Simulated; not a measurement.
# SiO2 (P3_221): further runs

The runs below take SiO2 through relaxation of cell and atoms, single point, with PBEsol, BLYP+D3(BJ), PBE.

All numbers are computed with an electronic-structure code; they aren't measurements. Logs are shortened: lines on timing, memory, paths and dates and some standing lists are left out, and cuts for length are marked.

## Step 1: The structure

The structure is trigonal, space group P3_221 (No. 154). Conventional cell: a = 4.917 Å, b = 4.917 Å, c = 5.432 Å, α = 90.00°, β = 90.00°, γ = 120.00°. Si (site symmetry 2) is surrounded by 4 O at 1.61 to 1.62 Å. O (site symmetry 1) has 2 Si at 1.61 to 1.62 Å as nearest neighbours.

The cell comes from a database or a generator and needn't be the stable form of this composition.

## Step 2: Relaxation of cell and atoms, PBEsol

Contents of input.yaml:

```yaml
crystal:
  lattice:
    - [4.9165578074, 0.0, 0.0]
    - [-2.4582789037, 4.2578639604, 0.0]
    - [0.0, 0.0, 5.4316252501]
  atoms:
    - { symbol: Si, position: [0.46879823, 0.0, 0.6666666667] }
    - { symbol: Si, position: [0.53120177, 0.53120177, 0.0] }
    - { symbol: Si, position: [0.0, 0.46879823, 0.3333333333] }
    - { symbol: O, position: [0.73143979, 0.14453836, 0.4521804] }
    - { symbol: O, position: [0.85546164, 0.58690143, 0.1188470667] }
    - { symbol: O, position: [0.41309857, 0.26856021, 0.7855137333] }
    - { symbol: O, position: [0.26856021, 0.41309857, 0.2144862667] }
    - { symbol: O, position: [0.58690143, 0.85546164, 0.8811529333] }
    - { symbol: O, position: [0.14453836, 0.73143979, 0.5478196] }
hamiltonian:
  xc: pbesol
  pseudopotentials: { kind: paw }
kpoints:
  mp_grid: { grid: [6, 6, 5] }
scf:
  occupations: { method: fermi_dirac, width: 0.05 }
output:
  forces: true
  stress: true
  eigenvalues: true
relax:
  f_tol: 0.01
  max_steps: 40
  cell: { stress_tol: 0.05 }
```

Potentials or basis: built-in PAW.

Launch:

```sh
$ dft run input.yaml --threads 4 --pin off --max-ram 11264MiB --backend cpu --events-out ev --progress --plain --runs-dir out
```

Standard output:

```text
Warning: RAYON_NUM_THREADS=4 ignored (pool sized by the plan → 4); use --threads N
Engine: dft, aarch64-unknown-linux-gnu
Pseudopotentials: kind: paw
Pseudopotential: Si, paw, valence charge 4, recommended cutoff 420 eV (normal), Si.paw
Pseudopotential: O, paw, valence charge 6, recommended cutoff 420 eV (normal), O.paw
Functional definition: PBEsol
  exchange = pbesol_x
  correlation = pbesol_c
Crystal: 9 atoms, lattice volume = 113.706 Å³
Basis set: ecut = 420 eV, 2209 PW (Γ), exchange–correlation on 72×72×80 points (8 copies of the dense FFT grid, shifted against one another)
Bands: 33, of which v1, the nominal top of the filled ones, is band 24 counted from 1 (23 counted from 0)
Symmetry: 6 space group operations
Space group: P3221 (ITA 154), of the structure as read, at distance tolerance 4.8e-5 Å
k-points: 27 of 180 (time reversal used)
Non-local potential: Si, projectors of the file, l = 0: 2, l = 1: 2, l = 2: 2
Non-local potential: O, projectors of the file, l = 0: 2, l = 1: 2, l = 2: 1
PAW form: soft (Blöchl's): semilocal exchange-correlation on the pseudo side does not see the compensation charge
PAW frozen core: Si, regenerated for the run's functional, and the local potential with it (the file was generated under x = pbe(κ = 0.804, μ = 0.2195149727645171), c = pbe(β = 0.06672455060314922))
PAW frozen core: O, regenerated for the run's functional, and the local potential with it (the file was generated under x = pbe(κ = 0.804, μ = 0.2195149727645171), c = pbe(β = 0.06672455060314922))
PAW one-centre angular grid: Si, 110 points (default); XC on 64 Gauss nodes
PAW one-centre angular grid: O, 110 points (default); XC on 64 Gauss nodes
Initial density: superposition of atomic densities (neutral atoms: chi_scale 0, normalization atom), corrected by the library's trained network
Initial wavefunctions: pseudopotential atomic-orbital guess
Functional: x = pbesol(κ = 0.804, μ = 0.12345679012345678), c = pbesol(β = 0.046)
SCF iter   1: F=—  HF=-5239.862821 eV  |F-HF|=—  |Δ(HF+E_count)|=         —  Δρ=1.21e-2  dr2=1.27e-1  ethr=1.77e-3  ⟨swp⟩=6.9  Hψ=4893  notcnv=0  defer=25
preconditioner: auto → Resta (q_TF=auto, 2.363 Å⁻¹)  ε∞=3.1  [insulator: Δε(μ)=5.715 eV  Ē_g=16.735 eV  σ=0.050 eV  W_gap=1.00  n_scr=22 (ndim 8)  ℏωp=24.1 eV  f_vac=0.112  D(μ)=0.00/eV (n_scr^D=0)  ε∞_Penn≈3.1]
SCF iter   2: F=—  HF=-5239.826707 eV  |F-HF|=—  |Δ(HF+E_count)|=   3.61e-2  Δρ=1.62e-3  dr2=1.13e-3  ethr=2.66e-4  ⟨swp⟩=2.1  Hψ=1733  notcnv=0  defer=70
SCF iter   3: F=—  HF=-5239.827118 eV  |F-HF|=—  |Δ(HF+E_count)|=   4.11e-4  Δρ=7.77e-4  dr2=4.34e-4  ethr=2.35e-6  ⟨swp⟩=2.8  Hψ=1515  notcnv=0  defer=70
SCF iter   4: F=—  HF=-5239.827360 eV  |F-HF|=—  |Δ(HF+E_count)|=   2.42e-4  Δρ=1.75e-4  dr2=3.30e-5  ethr=9.04e-7  ⟨swp⟩=2.8  Hψ=1242  notcnv=0  defer=70
SCF iter   5: F=—  HF=-5239.827384 eV  |F-HF|=—  |Δ(HF+E_count)|=   2.32e-5  Δρ=2.45e-5  dr2=1.08e-6  ethr=6.88e-8  ⟨swp⟩=3.0  Hψ=1701  notcnv=0  defer=70
SCF iter   6: F=-5239.827386 eV  HF=-5239.827386 eV  |F-HF|=5.81e-8  |Δ(HF+E_count)|=   2.45e-6  Δρ=3.77e-6  dr2=1.88e-8  ethr=2.08e-10  ⟨swp⟩=12.1  Hψ=4734  notcnv=0
SCF 1 converged in 6 iterations: F = -5239.827386 eV  dr2 = 1.88e-8
relax step   1: F+E_penalty+E_count = -5239.82738606 eV  Δ(F+E_penalty+E_count) = +0.000e0 eV  max|allowed force component| = 1.524e-1 eV/Å  Δτ_max = 0.0000 Å  P = +2.642 GPa  Ω = 113.706 Å³  (6 SCF iters, dr2 threshold 1.00e-7 eV, accepted)
Crystal: 9 atoms, lattice volume = 114.480 Å³
Initial density: handed on by an earlier stage of this run
Initial wavefunctions: those handed on with the density
iter 1 solved again at ethr=5.49e-6 eV; its pass at ethr=3.10e-3 eV (dr2=2.63e-3 eV) is discarded
SCF iter   1: F=—  HF=-5239.834496 eV  |F-HF|=—  |Δ(HF+E_count)|=         —  Δρ=1.51e-3  dr2=2.21e-3  ethr=5.49e-6  ⟨swp⟩=3.0  Hψ=4223  notcnv=0
preconditioner: auto → Resta (q_TF=auto, 2.360 Å⁻¹)  ε∞=3.1  [insulator: Δε(μ)=5.770 eV  Ē_g=16.754 eV  σ=0.050 eV  W_gap=1.00  n_scr=22 (ndim 8)  ℏωp=24.0 eV  f_vac=0.111  D(μ)=0.00/eV (n_scr^D=0)  ε∞_Penn≈3.1]
SCF iter   2: F=—  HF=-5239.833828 eV  |F-HF|=—  |Δ(HF+E_count)|=   6.68e-4  Δρ=5.06e-4  dr2=2.22e-4  ethr=4.61e-6  ⟨swp⟩=2.0  Hψ=1377  notcnv=0
SCF iter   3: F=—  HF=-5239.833773 eV  |F-HF|=—  |Δ(HF+E_count)|=   5.46e-5  Δρ=2.23e-4  dr2=6.07e-5  ethr=4.63e-7  ⟨swp⟩=1.0  Hψ=891  notcnv=0
SCF iter   4: F=—  HF=-5239.833769 eV  |F-HF|=—  |Δ(HF+E_count)|=   4.05e-6  Δρ=3.96e-5  dr2=1.50e-6  ethr=1.26e-7  ⟨swp⟩=3.1  Hψ=1843  notcnv=0
[... 45 lines left out ...]
iter 1 solved again at ethr=1.21e-7 eV; its pass at ethr=3.10e-3 eV (dr2=5.81e-5 eV) is discarded
SCF iter   1: F=—  HF=-5239.841784 eV  |F-HF|=—  |Δ(HF+E_count)|=         —  Δρ=1.78e-5  dr2=5.90e-8  ethr=1.21e-7  ⟨swp⟩=3.4  Hψ=7391  notcnv=0
preconditioner: auto → Resta (q_TF=auto, 2.357 Å⁻¹)  ε∞=3.1  [insulator: Δε(μ)=5.721 eV  Ē_g=16.691 eV  σ=0.050 eV  W_gap=1.00  n_scr=22 (ndim 8)  ℏωp=24.0 eV  f_vac=0.110  D(μ)=0.00/eV (n_scr^D=0)  ε∞_Penn≈3.1]
SCF iter   2: F=—  HF=-5239.841780 eV  |F-HF|=—  |Δ(HF+E_count)|=   3.89e-6  Δρ=8.49e-6  dr2=1.60e-8  ethr=1.23e-10  ⟨swp⟩=3.0  Hψ=1726  notcnv=0
SCF iter   3: F=—  HF=-5239.841781 eV  |F-HF|=—  |Δ(HF+E_count)|=   2.96e-8  Δρ=2.13e-6  dr2=1.78e-9  ethr=3.34e-11  ⟨swp⟩=3.0  Hψ=1612  notcnv=0
SCF iter   4: F=—  HF=-5239.841781 eV  |F-HF|=—  |Δ(HF+E_count)|=   2.30e-9  Δρ=3.37e-7  dr2=1.81e-10  ethr=3.72e-12  ⟨swp⟩=2.0  Hψ=1377  notcnv=0
SCF iter   5: F=-5239.841781 eV  HF=-5239.841781 eV  |F-HF|=1.82e-12  |Δ(HF+E_count)|=  2.69e-10  Δρ=1.37e-7  dr2=1.12e-11  ethr=1.00e-12  ⟨swp⟩=5.8  Hψ=3379  notcnv=0
SCF 7 converged in 5 iterations: F = -5239.841781 eV  dr2 = 1.12e-11
relax step   7: F+E_penalty+E_count = -5239.84178051 eV  Δ(F+E_penalty+E_count) = -9.305e-4 eV  max|allowed force component| = 1.363e-3 eV/Å  Δτ_max = 0.0000 Å  P = +0.020 GPa  Ω = 115.366 Å³  stress off target by 2.38e-2 GPa  SCF on the basis re-selected at this cell (its energy is not comparable with the rows above)  (5 SCF iters)
basis re-selected at this cell: Δ(F+E_penalty+E_count) = -9.305e-4 eV, ΔP = +0.007 GPa vs the last step (what re-selecting the basis moved, of the pressure what is left beyond the Pulay correction that the steps carried, after the strain that the cell walked since its last selection, with what the two solves' SCF thresholds leave and, on support functions, any second-order correction that the steps lacked; it is no measure of the basis error at this ecutwfc). This SCF's stress stands 2.38e-2 GPa from its target on what of the cell is left free (relax.cell.stress_tol is 5.00e-2 GPa) and its largest allowed force component is 1.36e-3 eV/Å (relax.f_tol is 1.00e-2 eV/Å): within both
SCF converged after 5 iterations
Free energy (F): -5239.841781 eV
Harris-Foulkes:  -5239.841781 eV  (|F-HF|=1.82e-12)
Internal energy: -5239.841781 eV  (E = F + TS)
E sigma→0 (E₀):  -5239.841781 eV
Fermi energy:    5.222138 eV
--- Per-component energies (eV) ---
  E_band       = -215.521562
  E_kinetic    = 1202.287562
  E_local      = -2960.207116  (includes V_loc(G=0)·N_el)
  E_nonlocal   = 362.865543
  E_hartree    = 1057.385676
  E_xc         = -604.454374
  E_vxc        = -705.760040  (∫ρ·V_xc dr)
  E_paw        = -2417.623904  (= ΣΔE_a)
  E_vpaw       = -229.494335  (= ΣTr[D̂ρ^β])
  E_aug_tail   = 0.015587  (compensation charges beyond the density's cutoff)
  E_ewald      = -1880.417164
  E_core_change = 0.306409  (= ΣΔE_core)
  E_smearing   = -0.000000  (= −TS)
  E_closure    = 0.000000  (closes the sum)
  Σ components = -5239.841781   (vs F -5239.841781, Δ=0.00e0)
--- Forces (eV/Å), atoms counted from 1 ---
  atom   1  Si    -0.00136340    -0.00000000    -0.00000000
  atom   2  Si     0.00068170     0.00118074     0.00000000
  atom   3  Si     0.00068170    -0.00118074    -0.00000000
  atom   4  O      0.00048238     0.00000299     0.00078920
  atom   5  O     -0.00024378     0.00041626     0.00078920
  atom   6  O     -0.00023860    -0.00041925     0.00078920
  atom   7  O     -0.00024378    -0.00041626    -0.00078920
  atom   8  O      0.00048238    -0.00000299    -0.00078920
  atom   9  O     -0.00023860     0.00041925    -0.00078920
  max |Σ_I F_I| component: 3.17e-17 eV/Å
--- Stress (GPa, compression-positive) ---
        0.023788       0.000000       0.000000
        0.000000       0.023788       0.000000
        0.000000       0.000000       0.012017
  P = ⅓ Tr σ = 0.0199 GPa (0.199 kbar)
--- Band table (eV; the first three rows and the last of 27) ---
  k-point 0: bands = ["-16.9800", "-15.4672", "-15.4672", "-14.8231", "-14.8044", "-14.8044", "-5.9283", "-5.9283", "-3.1013", "-3.0937", "-2.8987", "-2.8987", "-0.6237", "-0.6237", "-0.4074", "-0.1555", "0.8184", "0.8184", "0.8357", "1.2733", "1.2733", "1.5910", "1.9639", "1.9639", "7.9981", "11.3336", "11.3336", "11.7829", "11.7829", "12.9930", "13.6051", "14.2708", "14.6405"]
  k-point 1: bands = ["-16.9026", "-15.9088", "-15.0895", "-14.8228", "-14.8134", "-14.7941", "-6.5958", "-5.1053", "-3.2574", "-3.1491", "-3.1321", "-2.5872", "-0.7162", "-0.4273", "-0.3534", "-0.0263", "0.6226", "0.7422", "0.8090", "0.9023", "1.2472", "1.6900", "2.0075", "2.1531", "8.3926", "11.1898", "11.3466", "11.3865", "12.1300", "13.0073", "13.1782", "14.2915", "14.2962"]
  k-point 2: bands = ["-16.6787", "-16.3333", "-14.8669", "-14.8216", "-14.8189", "-14.7869", "-6.9723", "-4.2877", "-3.6378", "-3.2760", "-3.2564", "-2.3429", "-0.5698", "-0.3227", "-0.3075", "0.1835", "0.3818", "0.4537", "0.5868", "0.7760", "1.0912", "1.9318", "2.1517", "2.1646", "9.3684", "10.5095", "11.1255", "11.4596", "12.1721", "12.6197", "13.4281", "13.8032", "13.8297"]
  k-point 26: bands = ["-16.3985", "-15.8830", "-15.6701", "-14.9046", "-14.8693", "-14.8430", "-5.6230", "-5.1325", "-4.2543", "-2.9239", "-2.6721", "-2.6517", "-0.9614", "-0.5335", "-0.5013", "0.3261", "0.3545", "0.3749", "1.2103", "1.2117", "1.3878", "1.6068", "1.6537", "1.8446", "10.8844", "11.5876", "11.7930", "12.0984", "12.2045", "12.2605", "12.9907", "13.1302", "13.6274"]
--- Relaxed structure (5 steps of the walk, 5 accepted, 2 SCFs on fresh bases) ---
  F+E_penalty+E_count = -5239.84178051 eV   max|allowed force component| = 1.363e-3 eV/Å   (the final SCF, on the basis selected at the relaxed cell)
  cell:  # Å, volume = 115.3657 Å³
    - [4.947962077503235, 0.0, 2.9648809827548184e-18]
    - [-2.4739810387516177, 4.28506085607983, -1.4824404913774102e-18]
    - [3.2754872494739793e-18, 3.5430674896393824e-35, 5.441185461631671]
  atoms:
    - { symbol: Si, position: [0.47037102004093895, 8.487841028358945e-21, 0.6666666666666666] }
    - { symbol: Si, position: [0.529628979959061, 0.529628979959061, -4.714079748151993e-20] }
    - { symbol: Si, position: [-2.7976237994615646e-17, 0.4703710200409389, 0.3333333333333333] }
    - { symbol: O, position: [0.7330586751417141, 0.1456005527341626, 0.45218772383907324] }
    - { symbol: O, position: [0.8543994472658374, 0.5874581224075512, 0.11885439050573991] }
    - { symbol: O, position: [0.4125418775924486, 0.2669413248582859, 0.7855210571724064] }
    - { symbol: O, position: [0.266941324858286, 0.41254187759244854, 0.21447894282759344] }
    - { symbol: O, position: [0.5874581224075512, 0.8543994472658373, 0.8811456094942604] }
    - { symbol: O, position: [0.1456005527341626, 0.733058675141714, 0.5478122761609266] }
```

Run time: 20 s. Hardware: 4 threads of Arm Neoverse V2, shared host; peak memory 0.42 GiB.

Results:

| Quantity | Value |
| --- | --- |
| Free energy | -5239.8418 eV |
| Relaxed volume | 12.82 Å³/atom |
| Relaxed cell | a = 4.948 Å, b = 4.948 Å, c = 5.441 Å, α = 90.00°, β = 90.00°, γ = 120.00° |
| Space group after relaxing (to 0.05 Å) | P3_221 (No. 154) |
| Energy gained by relaxing | 1.6 meV/atom |
| Ionic steps | 7 |
| Pressure after relaxing | 0.0 GPa |
| Band gap on the k mesh | 5.72 eV, indirect (least direct gap 6.03 eV) |

The path:
```
step  energy change (eV)  largest force (eV/Å)  volume (Å³)
   1              0.0000                0.1797       113.71
   2             -0.0064                0.1059       114.48
   3             -0.0070                0.0280       115.32
   4             -0.0079                0.0032       115.15
   5             -0.0142                0.0030       115.15
   6             -0.0135                0.0014       115.37
   7             -0.0144                0.0014       115.37
```

Final structure:
```
Si O
1.0
     4.94796    0.00000    0.00000
    -2.47398    4.28506    0.00000
     0.00000    0.00000    5.44119
Si O
3 6
Direct
  0.47037 0.00000 0.66667
  0.52963 0.52963 0.00000
  0.00000 0.47037 0.33333
  0.73306 0.14560 0.45219
  0.85440 0.58746 0.11885
  0.41254 0.26694 0.78552
  0.26694 0.41254 0.21448
  0.58746 0.85440 0.88115
  0.14560 0.73306 0.54781
```

Caveat: odd divisions of the mesh miss points on the zone boundary, where band edges often lie, so the gap on the mesh can be too wide; the plane-wave basis is chosen anew once the cell has moved, so the energies of steps on either side of that aren't comparable; the pressure holds a Pulay correction of +0.6 GPa for the finite cutoff; the PAW data sets come from PBE, with cores solved anew for the run's functional, which leaves a small shift of forces and pressure.

## Step 3: Relaxation of cell and atoms, BLYP+D3(BJ)

Changes to input.yaml since step 2:

```diff
@@ -16,4 +16,5 @@
 hamiltonian:
-  xc: pbesol
+  xc: blyp
   pseudopotentials: { kind: paw }
+  dispersion: d3bj
 kpoints:
```

Potentials or basis: built-in PAW.

Launch:

```sh
$ dft run input.yaml --threads 4 --pin off --max-ram 11264MiB --backend cpu --events-out ev --progress --plain --runs-dir out
```

Run time: 26 s. Hardware: 4 threads of Arm Neoverse V2, shared host; peak memory 0.42 GiB.

It converged, with:

```yaml
Free_energy: -5347.9244 eV
Relaxed_volume: 12.36 Å³/atom
Relaxed_cell: a = 4.880 Å, b = 4.880 Å, c = 5.394 Å, α = 90.00°, β = 90.00°, γ = 120.00°
Space_group_after_relaxing_to_0.05_Å: P3_221 (No. 154)
Energy_gained_by_relaxing: 4.5 meV/atom
Ionic_steps: 9
Pressure_after_relaxing: 0.0 GPa
Band_gap_on_the_k_mesh: 5.97 eV, indirect (least direct gap 6.22 eV)
```

Step by step:
```csv
step,energy change (eV),largest force (eV/Å),volume (Å³)
1,0.0000,0.2872,113.71
2,-0.0098,0.2085,114.20
3,-0.0195,0.0679,114.60
4,-0.0309,0.0403,113.79
5,-0.0482,0.0073,111.79
6,-0.0495,0.0009,111.55
7,-0.0400,0.0008,111.55
8,-0.0416,0.0007,111.24
9,-0.0402,0.0006,111.24
```

Final structure:
```cif
data_structure
_symmetry_space_group_name_H-M 'P 1'
_symmetry_Int_Tables_number 1
_cell_length_a 4.8799
_cell_length_b 4.8799
_cell_length_c 5.3941
_cell_angle_alpha 90.000
_cell_angle_beta 90.000
_cell_angle_gamma 120.000
_cell_volume 111.24
loop_
_atom_site_label
_atom_site_type_symbol
_atom_site_fract_x
_atom_site_fract_y
_atom_site_fract_z
_atom_site_occupancy
Si1 Si 0.46232 0.00000 0.66667 1
Si2 Si 0.53768 0.53768 0.00000 1
Si3 Si 0.00000 0.46232 0.33333 1
O1 O 0.72053 0.12946 0.44262 1
O2 O 0.87054 0.59107 0.10929 1
O3 O 0.40893 0.27947 0.77596 1
O4 O 0.27947 0.40893 0.22404 1
O5 O 0.59107 0.87054 0.89071 1
O6 O 0.12946 0.72053 0.55738 1
```

Levels at points of the mesh, in eV from the valence-band top:
```
            k point  band 22  band 23  band 24  band 25  band 26  band 27
 (0.00, 0.00, 0.00)    -0.90    -0.25    -0.25     5.97     9.33     9.33
(0.00, -0.50, 0.00)    -0.66    -0.27    -0.05     8.27     9.00     9.58
```

Caveat: odd divisions of the mesh miss points on the zone boundary, where band edges often lie, so the gap on the mesh can be too wide; the plane-wave basis is chosen anew once the cell has moved, so the energies of steps on either side of that aren't comparable; the pressure holds a Pulay correction of +0.8 GPa for the finite cutoff; the PAW data sets come from PBE, with cores solved anew for the run's functional, which leaves a small shift of forces and pressure.

(Continued in part 2 of 2.)
